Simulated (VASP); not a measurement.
# BP in VASP: one cell, several levels of theory

Aim: gap, levels, forces and stress of BP in the zincblende structure, under +4.0 % equal strain in all directions at fixed geometry. Runs: PBE, r2SCAN. The results are then set beside those of the unnamed code for the same cell.

The runs shown are made with VASP 6.6.1. PAW datasets, plane waves. Computed at 0 K without zero-point motion; spin polarisation is off.

**What is known from experiment.**

Cubic BP has the zinc-blende structure ($F\bar{4}3m$), in which each atom forms four short, strong and only weakly polar covalent bonds, making the crystal stiff and its thermal expansion small.

X-ray diffraction gives a lattice parameter of $4.534\ \text{Å}$ for crystals grown from boron dissolved in nickel [1], $4.5356 \pm 0.0009\ \text{Å}$ for powder made by magnesium reduction of $\mathrm{BPO_4}$ [1], and $4.535 \pm 0.001\ \text{Å}$ for a polycrystalline bulk sintered at high pressure and recovered [2]. A metal-flux-grown single crystal gives larger values, $4.5383 \pm 0.0008\ \text{Å}$ at $100\ \text{K}$ and $4.5399 \pm 0.0008\ \text{Å}$ at $300\ \text{K}$ [3]. The full spread, about $0.006\ \text{Å}$, exceeds the change between those two temperatures. Zero-point expansion, absent from a static calculation, is larger still, roughly $0.01\ \text{Å}$. The linear expansion coefficient at room temperature is $(3.2 \pm 0.2) \times 10^{-6}\ \text{K}^{-1}$, from a fit to combined single-crystal X-ray and powder neutron data [3].

The stiffness of the network was measured at $300\ \text{K}$ by compression in neon up to $55\ \text{GPa}$. A Vinet fit to single-crystal data gives $B_0 = 179 \pm 1\ \text{GPa}$ and $B_0' = 3.3 \pm 0.1$ [4]. A Murnaghan fit to two powders and one single crystal together, with the zero-pressure cell volume fixed at $93.45\ \text{Å}^3$, gives $174 \pm 2\ \text{GPa}$ and $3.2 \pm 0.2$ [1]. The form of equation is unlikely to explain the difference, since three forms gave nearly equal results for the single-crystal data [4]. Earlier elastic measurements, quoted in both papers, gave $173\ \text{GPa}$ [1, 4].

Nanoindentation of the sintered bulk yields an isotropic Young's modulus of $362 \pm 36\ \text{GPa}$ and a shear modulus of $157 \pm 16\ \text{GPa}$ [2]. Both rest on a Poisson's ratio of $0.15$, estimated from an earlier experimental bulk modulus of $174\ \text{GPa}$ [2].

The slight polarity of the bonds splits the zone-centre optical mode. In the ambient Raman spectrum the TO component is a very weak band at $794\ \text{cm}^{-1}$ [1]. Nonlinear fits to data taken in neon give zero-pressure slopes of $5.77$ (TO) and $5.38\ \text{cm}^{-1}\,\text{GPa}^{-1}$ (LO) [1]; an earlier LO value, measured in methanol-ethanol and quoted there, is $4.89\ \text{cm}^{-1}\,\text{GPa}^{-1}$ [1]. With $B_0 = 174\ \text{GPa}$, the mode Grüneisen parameters are $1.26$ (TO) and $1.13$ (LO) [1]. The abstract of the same paper prints $1.16$ and $1.04$ [1], but the fitted slopes reproduce the former pair.

Sources

[1] "Boron phosphide under pressure: in situ study by Raman scattering and X-ray diffraction" (2015, arXiv:1505.05714)
[2] "Mechanical properties of boron phosphides" (2019, arXiv:1901.06272)
[3] "Thermal expansion coefficients of high thermal conducting BAs and BP materials" (2019, arXiv:1906.04101)
[4] "Equation of state of single-crystal cubic boron phosphide" (2014, arXiv:1407.1677)

The runs below aren't set against these values.

## 1. The structure to begin with

The cell comes from an earlier relaxation with r2SCAN in another program.

Space group F-43m (No. 216), cubic; conventional cell a = 4.718 Å, 13.13 Å³ an atom. Around B lie 4 P at 2.04 Å; around P lie 4 B at 2.04 Å.

Coordinates:

```
CELL_PARAMETERS angstrom
0.00000 2.35905 2.35905
2.35905 0.00000 2.35905
2.35905 2.35905 0.00000
ATOMIC_POSITIONS crystal
B 0.00000 0.00000 0.00000
P 0.25000 0.25000 0.25000
```

## 2. PBE at this geometry

File INCAR:

```
ENCUT = 520.000000
SIGMA = 0.020000
EDIFF = 1.00e-07
GGA = PE
PREC = Accurate
IBRION = -1
ISIF = 2
ISMEAR = -1
NBANDS = 11
NELM = 120
NSW = 0
LASPH = .TRUE.
LCHARG = .FALSE.
LWAVE = .FALSE.
LREAL = .FALSE.
```

File KPOINTS:

```
KPOINTS created by Atomic Simulation Environment
0
Gamma
10 10 10
0 0 0
```

File KPOINTS_OPT:

```
special points
7
Reciprocal
0.0000000000 0.0000000000 0.0000000000 1
-0.5000000000 -0.5000000000 0.0000000000 1
-0.3750000000 -0.3750000000 0.2500000000 1
-0.3750000000 0.0000000000 0.3750000000 1
0.0000000000 0.0000000000 0.5000000000 1
-0.5000000000 -0.2500000000 0.2500000000 1
0.0000000000 0.4036460000 0.4036460000 1
```

File POSCAR:

```
B  P
 1.0000000000000000
     0.0000000000000000    2.3590482957000001    2.3590482957000001
     2.3590482957000001    0.0000000000000000    2.3590482957000001
     2.3590482957000001    2.3590482957000001    0.0000000000000000
 B   P
   1   1
Cartesian
  0.0000000000000000  0.0000000000000000  0.0000000000000000
  1.1795241478499998  1.1795241478499998  1.1795241478499998
```

Potentials: the recommended PBE PAW datasets, 8 valence electrons in the neutral cell.

On the command line:

```sh
$ mpirun -np 1 vasp_std
```

Standard output, without the iteration lines:

```text
POSCAR found type information on POSCAR B P
 POSCAR found :  2 types and       2 ions
 LDA part: xc-table for (Slater+PW92), standard interpolation
 POSCAR, INCAR and KPOINTS ok, starting setup
 FFT: planning ... GRIDC
 FFT: planning ... GRID_SOFT
 FFT: planning ... GRID
 WAVECAR not read
 entering main loop
 Start KPOINTS_OPT (optional k-point list driver)
k-point batch [1-7\7]
```

OSZICAR:

```text
N       E                     dE             d eps       ncg     rms          rms(c)
DAV:   1     0.937474279991E+01    0.93747E+01   -0.37988E+03  1034   0.649E+02
DAV:   2    -0.126269658258E+02   -0.22002E+02   -0.20668E+02  1399   0.103E+02
DAV:   3    -0.132761668003E+02   -0.64920E+00   -0.64766E+00  1329   0.161E+01
DAV:   4    -0.132790737926E+02   -0.29070E-02   -0.29068E-02  1187   0.127E+00
DAV:   5    -0.132790919757E+02   -0.18183E-04   -0.18183E-04  1246   0.101E-01    0.607E+00
DAV:   6    -0.128602364121E+02    0.41886E+00   -0.10743E+00  1148   0.417E+00    0.330E+00
DAV:   7    -0.128005046285E+02    0.59732E-01   -0.13816E-01  1265   0.188E+00    0.119E+00
DAV:   8    -0.127941773425E+02    0.63273E-02   -0.21816E-02  1210   0.818E-01    0.149E-01
DAV:   9    -0.127945268014E+02   -0.34946E-03   -0.74342E-04  1189   0.171E-01    0.799E-02
DAV:  10    -0.127947260581E+02   -0.19926E-03   -0.24617E-04  1157   0.976E-02    0.250E-02
DAV:  11    -0.127947372209E+02   -0.11163E-04   -0.11279E-05  1328   0.225E-02    0.236E-02
DAV:  12    -0.127947384072E+02   -0.11863E-05   -0.38636E-06  1160   0.984E-03    0.773E-03
DAV:  13    -0.127947383088E+02    0.98428E-07   -0.82607E-08   923   0.198E-03
   1 F= -.12794738E+02 E0= -.12794738E+02  d E =-.723204E-11
       N       E                     dE             ncg
DAV:   1     0.110844465621E+04   -0.18768E+04      154
DAV:   2     0.954080568650E+03   -0.15436E+03      203
DAV:   3     0.950008228513E+03   -0.40723E+01      217
DAV:   4     0.949995720714E+03   -0.12508E-01      175
DAV:   5     0.949995628540E+03   -0.92174E-04      203
DAV:   6     0.949995627622E+03   -0.91841E-06      189
DAV:   7     0.949995627611E+03   -0.10374E-07      200
```

The lines after F= are the extra pass for the points of KPOINTS_OPT, at fixed density; their E is not a total energy.

OUTCAR, selected sections:

```text
k-points           NKPTS =     47   k-points in BZ     NKDIM =     47   number of bands    NBANDS=     11

   NELECT =       8.0000    total number of electrons

   dimension x,y,z NGX =    28 NGY =   28 NGZ =   28
   dimension x,y,z NGXF=    56 NGYF=   56 NGZF=   56

  energy-cutoff  :      520.00
  volume of cell :       26.26
      direct lattice vectors                 reciprocal lattice vectors
     0.000000000  2.359048296  2.359048296    -0.211949879  0.211949879  0.211949879
     2.359048296  0.000000000  2.359048296     0.211949879 -0.211949879  0.211949879
     2.359048296  2.359048296  0.000000000     0.211949879  0.211949879 -0.211949879

 k-points in reciprocal lattice and weights: KPOINTS created by Atomic Simulation Env
   0.00000000  0.00000000  0.00000000       0.001
   0.10000000  0.00000000  0.00000000       0.008
   0.20000000  0.00000000  0.00000000       0.008
   0.30000000  0.00000000  0.00000000       0.008
   0.40000000  0.00000000  0.00000000       0.008
   0.50000000  0.00000000  0.00000000       0.004
   0.10000000  0.10000000  0.00000000       0.006
   0.20000000  0.10000000  0.00000000       0.024
[... 39 more k-points ...]

 E-fermi :   6.4983

 k-point     1 :       0.0000    0.0000    0.0000
  band No.  band energies     occupation
      1      -8.3506      2.00000
      2       6.1053      2.00000
      3       6.1053      2.00000
      4       6.1053      2.00000
      5       9.3580      0.00000
      6       9.3580      0.00000
      7       9.3580      0.00000
      8      11.7737      0.00000
      9      16.8871      0.00000
     10      17.9190      0.00000
     11      17.9190      0.00000

 k-point     2 :       0.1000    0.0000    0.0000
  band No.  band energies     occupation
      1      -8.1875      2.00000
      2       4.8792      2.00000
      3       5.8421      2.00000
      4       5.8421      2.00000
      5       9.6632      0.00000
      6       9.7230      0.00000
      7       9.7230      0.00000
      8      12.4209      0.00000
      9      17.3061      0.00000
     10      17.3061      0.00000
     11      17.3994      0.00000

 k-point     3 :       0.2000    0.0000    0.0000
  band No.  band energies     occupation
      1      -7.7061      2.00000
      2       2.7054      2.00000
      3       5.3340      2.00000
      4       5.3340      2.00000
      5       9.6453      0.00000
      6      10.3934      0.00000
      7      10.3934      0.00000
      8      13.8892      0.00000
      9      16.7488      0.00000
     10      16.7488      0.00000
     11      18.2280      0.00000

 k-point     4 :       0.3000    0.0000    0.0000
  band No.  band energies     occupation
      1      -6.9401      2.00000
      2       0.5441      2.00000
      3       4.8828      2.00000
      4       4.8828      2.00000
      5       9.4406      0.00000
      6      10.7677      0.00000
      7      10.7677      0.00000
      8      15.2051      0.00000
      9      17.2074      0.00000
     10      17.2074      0.00000
     11      18.3722      0.00000

 k-point     5 :       0.4000    0.0000    0.0000
  band No.  band energies     occupation
      1      -6.0122      2.00000
      2      -1.2662      2.00000
      3       4.5939      2.00000
      4       4.5939      2.00000
      5       9.2763      0.00000
      6      10.7811      0.00000
      7      10.7811      0.00000
      8      15.7576      0.00000
      9      18.6727      0.00000
     10      18.6727      0.00000
     11      19.0785      0.00000

 k-point     6 :       0.5000    0.0000    0.0000
  band No.  band energies     occupation
      1      -5.4536      2.00000
      2      -2.1249      2.00000
      3       4.4959      2.00000
      4       4.4959      2.00000
      5       9.2172      0.00000
      6      10.7393      0.00000
      7      10.7393      0.00000
      8      15.8154      0.00000
      9      19.8882      0.00000
     10      20.0045      0.00000
     11      20.0045      0.00000

 k-point     7 :       0.1000    0.1000    0.0000
  band No.  band energies     occupation
      1      -8.1330      2.00000
      2       5.2623      2.00000
      3       5.3645      2.00000
      4       5.3645      2.00000
      5       8.9817      0.00000
      6      10.3386      0.00000
      7      10.3386      0.00000
      8      12.3647      0.00000
      9      16.3833      0.00000
     10      17.5928      0.00000
     11      18.1587      0.00000

[... the tables of k-points 8 to 47 left out ...]

  Total       -2.3839619     -2.3839619     -2.3839619     -0.0000000      0.0000000      0.0000000
  in kB     -145.4686500   -145.4686500   -145.4686500     -0.0000000      0.0000000      0.0000000
  external PRESSURE =    -145.4686500 kB  Pullay stress =       0.0000000 kB

 POSITION                                       TOTAL-FORCE (eV/Angst)
 -----------------------------------------------------------------------------------
      0.00000      0.00000      0.00000        -0.000000      0.000000     -0.000000
      1.17952      1.17952      1.17952         0.000000     -0.000000      0.000000
 -----------------------------------------------------------------------------------
    total drift:                                0.000000      0.000000      0.000000

  FREE ENERGIE OF THE ION-ELECTRON SYSTEM (eV)
  ---------------------------------------------------
  free  energy   TOTEN  =       -12.7947383088 eV

  energy  without entropy=      -12.7947383088  energy(sigma->0) =      -12.79473831
```

Hardware: 1 MPI rank of Intel Xeon Platinum 8488C, shared host.

The levels at the points of KPOINTS_OPT are read from vasprun.xml.

Near the gap, in eV above the top of the last filled band v; c is the band after it:

```
point    v−1      v     c   c+1
    Γ   0.00   0.00  3.25  3.25
    X  -3.70  -3.70  1.54  1.77
    U  -5.50  -3.15  2.25  5.74
    K  -5.50  -3.15  2.25  5.74
    L  -1.61  -1.61  3.11  4.63
    W  -5.02  -4.82  5.36  6.52
```

Gap with PBE: 1.39 eV, valence top at Γ, conduction bottom at (0.00, 0.40, 0.40). Least direct gap: 3.25 eV. The pressure is -14.55 GPa; the forces vanish within 0.01 eV/Å.

(Part 1 of 2 ends here.)

Wall times with 2 atoms in the input: PBE single point, 19 s; r2SCAN single point, 61 s. They ran on one MPI rank of Intel Xeon Platinum 8488C. This isn't a like-for-like benchmark. The machines were shared, so the times are rough.
